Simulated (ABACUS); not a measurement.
# SiO2 (R32) in ABACUS: reference runs

Reference runs on SiO2: the cell as given and a disturbed copy.

Everything below comes from runs of ABACUS 3.10.1. Logs are shortened: lines on timing, memory, paths and dates and some standing lists are left out, and cuts for length are marked.

### 1 Starting point

The structure is trigonal, space group R32 (No. 155). The conventional cell has a = 7.951 Å, b = 7.951 Å, c = 7.850 Å, α = 90.00°, β = 90.00°, γ = 120.00°. Si (site symmetry 2) has 4 O at 1.61 to 1.62 Å as nearest neighbours. O (site symmetry 2) is surrounded by 2 Si at 1.61 Å. Around O (site symmetry 2) lie 2 Si at 1.62 Å.

The cell comes from a database or a generator and needn't be the stable form of this composition.

### 2 Single point, PBE

INPUT reads:

```
INPUT_PARAMETERS
suffix              SiO2
calculation         scf
basis_type          pw
pseudo_dir          ./
symmetry            1
dft_functional      pbe
ecutwfc             84
pseudo_rcut         7
nspin               1
nbands              29
ks_solver           dav
smearing_method     fd
smearing_sigma      0.00367493
scf_thr             1e-08
scf_nmax            100
mixing_type         broyden
mixing_beta         0.7
cal_force           1
cal_stress          1
out_chg             1
out_pot             2
out_elf             1
```

STRU reads:

```
ATOMIC_SPECIES
Si 28.0850 Si.upf
O 15.9990 O.upf

LATTICE_CONSTANT
1.8897261246

LATTICE_VECTORS
3.9755720963 2.2952976200 2.6165425814
-3.9755720963 2.2952976200 2.6165425814
0.0000000000 -4.5905952400 2.6165425814

ATOMIC_POSITIONS
Direct

Si
0.0
3
0.2843290800 0.5000000000 0.7156709200 1 1 1
0.5000000000 0.7156709200 0.2843290800 1 1 1
0.7156709200 0.2843290800 0.5000000000 1 1 1

O
0.0
6
0.3335183350 0.6664816650 0.0000000000 1 1 1
0.6664816650 0.0000000000 0.3335183350 1 1 1
0.0000000000 0.3335183350 0.6664816650 1 1 1
0.6905117700 0.5000000000 0.3094882300 1 1 1
0.5000000000 0.3094882300 0.6905117700 1 1 1
0.3094882300 0.6905117700 0.5000000000 1 1 1
```

KPT reads:

```
K_POINTS
0
Gamma
5 5 5 0 0 0
```

Potentials or basis: PseudoDojo NC SR 0.4.1 PBE standard, plane waves.

Command:

```
$ OMP_NUM_THREADS=1 mpirun -np 4 abacus > log
```

running log:

```text
ABACUS v3.10.1

               Atomic-orbital Based Ab-initio Computation at UStc

 ------------------------------------------------------------------------------------

 READING GENERAL INFORMATION
                           global_out_dir = OUT.SiO2/
                           global_in_card = INPUT
                               pseudo_dir = ./
                              orbital_dir =
                                    DSIZE = 4
                                    GSIZE = 1

 READING UNITCELL INFORMATION
                                    ntype = 2
                  lattice constant (Bohr) = 1.88973
              lattice constant (Angstrom) = 1

 READING ATOM TYPE 1
                               atom label = Si
                      L=0, number of zeta = 1
                      L=1, number of zeta = 1
                      L=2, number of zeta = 1
             number of atom for this type = 3

 READING ATOM TYPE 2
                               atom label = O
                      L=0, number of zeta = 1
                      L=1, number of zeta = 1
                      L=2, number of zeta = 1
             number of atom for this type = 6

                        TOTAL ATOM NUMBER = 9
DIRECT COORDINATES
    atom                   x                   y                   z     mag                  vx                  vy                  vz
taud_Si1            0.2843290800        0.5000000000        0.7156709200  0.0000        0.0000000000        0.0000000000        0.0000000000
taud_Si2            0.5000000000        0.7156709200        0.2843290800  0.0000        0.0000000000        0.0000000000        0.0000000000
taud_Si3            0.7156709200        0.2843290800        0.5000000000  0.0000        0.0000000000        0.0000000000        0.0000000000
taud_O1            0.3335183350        0.6664816650        0.0000000000  0.0000        0.0000000000        0.0000000000        0.0000000000
taud_O2            0.6664816650        0.0000000000        0.3335183350  0.0000        0.0000000000        0.0000000000        0.0000000000
taud_O3            0.0000000000        0.3335183350        0.6664816650  0.0000        0.0000000000        0.0000000000        0.0000000000
taud_O4            0.6905117700        0.5000000000        0.3094882300  0.0000        0.0000000000        0.0000000000        0.0000000000
taud_O5            0.5000000000        0.3094882300        0.6905117700  0.0000        0.0000000000        0.0000000000        0.0000000000
taud_O6            0.3094882300        0.6905117700        0.5000000000  0.0000        0.0000000000        0.0000000000        0.0000000000

                          Volume (Bohr^3) = 966.75
                             Volume (A^3) = 143.257

 Lattice vectors: (Cartesian coordinate: in unit of a_0)
             +3.97557             +2.2953            +2.61654
             -3.97557             +2.2953            +2.61654
                   +0             -4.5906            +2.61654
 Reciprocal vectors: (Cartesian coordinate: in unit of 2 pi/a_0)
            +0.125768          +0.0726122           +0.127395
            -0.125768          +0.0726122           +0.127395
                   +0           -0.145224           +0.127395
[... 221 lines left out ...]
 SELF-CONSISTENT
 -------------------------------------------
                                 init_chg = atomic

 PW ALGORITHM --------------- ION=   1  ELEC=   1--------------------------------

 Density error is 2.20069242903
                          Error Threshold = 0.01
----------------------------------------------------------
     Energy           Rydberg                 eV
----------------------------------------------------------
 E_KohnSham     -223.9423392240      -3046.8918368952
 E_Harris       -206.1860740397      -2805.3054551894
 E_Fermi        0.1271631386         1.7301432607
----------------------------------------------------------
[... 87 lines left out ...]
 Density error is 2.89878585777e-09
                          Error Threshold = 4.92840642903e-10
----------------------------------------------------------
     Energy           Rydberg                 eV
----------------------------------------------------------
 E_KohnSham     -224.7057966921      -3057.2792086423
 E_KS(sigma->0) -224.7057966921      -3057.2792086423
 E_Harris       -224.7053242674      -3057.2727809749
 E_band         -22.6425691321       -308.0679575549
 E_one_elec     -167.9383185263      -2284.9180444969
 E_Hartree      106.3411031751       1446.8449347871
 E_xc           -60.6729857106       -825.4983203365
 E_Ewald        -102.4355956303      -1393.7077785961
 E_entropy(-TS) 0.0000000000         0.0000000000
 E_descf        0.0000000000         0.0000000000
 E_exx          0.0000000000         0.0000000000
 E_Fermi        0.2405366253         3.2726686811
----------------------------------------------------------

 charge density convergence is achieved
 final etot is -3057.2792086 eV
 EFERMI = 3.2726686811 eV
The vacuum level is 5.9888245257 eV

 STATE ENERGY(eV) AND OCCUPATIONS    NSPIN == 1
 1/19 kpoint (Cartesian) = 0.0000 0.0000 0.0000 (3129 pws)
       1       -18.9578      0.0160000
       2       -17.3974      0.0160000
       3       -17.3974      0.0160000
       4       -16.9710      0.0160000
       5       -16.8088      0.0160000
       6       -16.8088      0.0160000
[... 176 lines left out ...]
      28        10.0032    6.64582e-60
      29        10.3487    6.62720e-63

[... levels at 13 further k points ...]

------------------------------------------------------------------------------------------
 TOTAL-FORCE (eV/Angstrom)
------------------------------------------------------------------------------------------
                       Si1         0.0719730166         0.1246609215         0.0000000000
                       Si2         0.0719730166        -0.1246609215         0.0000000000
                       Si3        -0.1439460332         0.0000000000         0.0000000000
                        O1        -0.2658719461         0.0000000000         0.0000000000
                        O2         0.1329359731         0.2302518595         0.0000000000
                        O3         0.1329359731        -0.2302518595         0.0000000000
                        O4         0.1777197391         0.3078196176         0.0000000000
                        O5         0.1777197391        -0.3078196176         0.0000000000
                        O6        -0.3554394781         0.0000000000         0.0000000000
------------------------------------------------------------------------------------------

----------------------------------------------------------------
 TOTAL-STRESS (KBAR)
----------------------------------------------------------------
        35.2083213500        -0.0000000000        -0.0000000000
        -0.0000000000        35.2083213494        -0.0000000000
        -0.0000000000        -0.0000000000        37.6676795750
----------------------------------------------------------------
 TOTAL-PRESSURE: 36.028107 KBAR

 --------------------------------------------
 !FINAL_ETOT_IS -3057.2792086423232831 eV
 --------------------------------------------
```

Wall time 34 s (4 MPI ranks of INTEL XEON PLATINUM 8581C at 2.10GHz (Emerald Rapids), shared host); peak memory 0.48 GiB.

Results:

| Item | Value |
| --- | --- |
| Free energy | -3057.2792 eV |
| Pressure | 3.6 GPa |
| Largest force | 0.355 eV/Å |
| Band gap on the k mesh | 5.74 eV, indirect (least direct gap 5.76 eV) |

Forces in eV/Å, atoms in the order of the input:
```
Si   0.072  0.125  0.000
Si   0.072 -0.125  0.000
Si  -0.144  0.000  0.000
O   -0.266  0.000  0.000
O    0.133  0.230  0.000
O    0.133 -0.230  0.000
O    0.178  0.308  0.000
O    0.178 -0.308  0.000
O   -0.355  0.000  0.000
```

Stress tensor (GPa, compression positive):
```
3.52 0.00 0.00
0.00 3.52 0.00
0.00 0.00 3.77
```

Caveat: there are fewer bands than atomic start orbitals, so a level may be missed at k points of high symmetry; an odd mesh through Γ misses points on the zone boundary, where band edges often lie. PBE gaps usually lie below the measured ones, often by a third to a half.

### 3 Single point, PBE (atoms moved at random, drawn with an rms of 0.05 Å)

Changes to INPUT since step 2:

```diff
@@ -20,4 +20,2 @@
 cal_stress          1
-out_chg             1
-out_pot             2
-out_elf             1
+kpar                4
```

STRU reads:

```
ATOMIC_SPECIES
Si 28.0850 Si.upf
O 15.9990 O.upf

LATTICE_CONSTANT
1.8897261246

LATTICE_VECTORS
3.9755720963 2.2952976200 2.6165425814
-3.9755720963 2.2952976200 2.6165425814
0.0000000000 -4.5905952400 2.6165425814

ATOMIC_POSITIONS
Direct

Si
0.0
3
0.2980890000 0.5110380000 0.7171630000 1 1 1
0.5019950000 0.7227960000 0.2819170000 1 1 1
0.7249980000 0.2819900000 0.5059810000 1 1 1

O
0.0
6
0.3288280000 0.6644120000 -0.0022880000 1 1 1
0.6568850000 -0.0058240000 0.3173690000 1 1 1
0.0031640000 0.3367770000 0.6622630000 1 1 1
0.6933370000 0.4973980000 0.3190040000 1 1 1
0.4936800000 0.3111360000 0.6927620000 1 1 1
0.3165210000 0.6912430000 0.5048290000 1 1 1
```

KPT is that of step 2.

Potentials or basis: PseudoDojo NC SR 0.4.1 PBE standard, plane waves.

Command:

```
$ OMP_NUM_THREADS=1 mpirun -np 4 abacus > log
```

Run time: 2.1 min. Hardware: 4 MPI ranks of INTEL XEON PLATINUM 8581C at 2.10GHz (Emerald Rapids), shared host; peak memory 1.2 GiB.

Results (log left out):

| Quantity | Value |
| --- | --- |
| Free energy | -3056.7649 eV |
| Pressure | 5.3 GPa |
| Largest force | 4.366 eV/Å |
| Band gap on the k mesh | 5.67 eV, indirect (least direct gap 5.74 eV) |

Forces on the atoms (eV/Å):
```
Si  -0.470 -1.618 -2.338
Si   2.215 -2.248 -2.538
Si  -1.501 -0.481 -1.944
O   -0.472 -0.929  1.395
O   -1.418  1.487  3.852
O    1.260 -0.002  1.575
O   -1.310  1.088 -0.156
O    2.850  0.721  0.101
O   -1.153  1.982  0.052
```

Stress tensor (GPa, compression positive):
```
 3.74 -2.73 -0.32
-2.73  6.08  0.72
-0.32  0.72  6.09
```

Levels at points of the mesh, in eV from the valence-band top:
| k point | band 20 | band 21 | band 22 | band 23 | band 24 |
| --- | --- | --- | --- | --- | --- |
| (0.00, 0.00, 0.00) | -0.81 | -0.61 | -0.43 | -0.26 | -0.07 |

Caveat: there are fewer bands than atomic start orbitals, so a level may be missed at k points of high symmetry; an odd mesh through Γ misses points on the zone boundary, where band edges often lie.
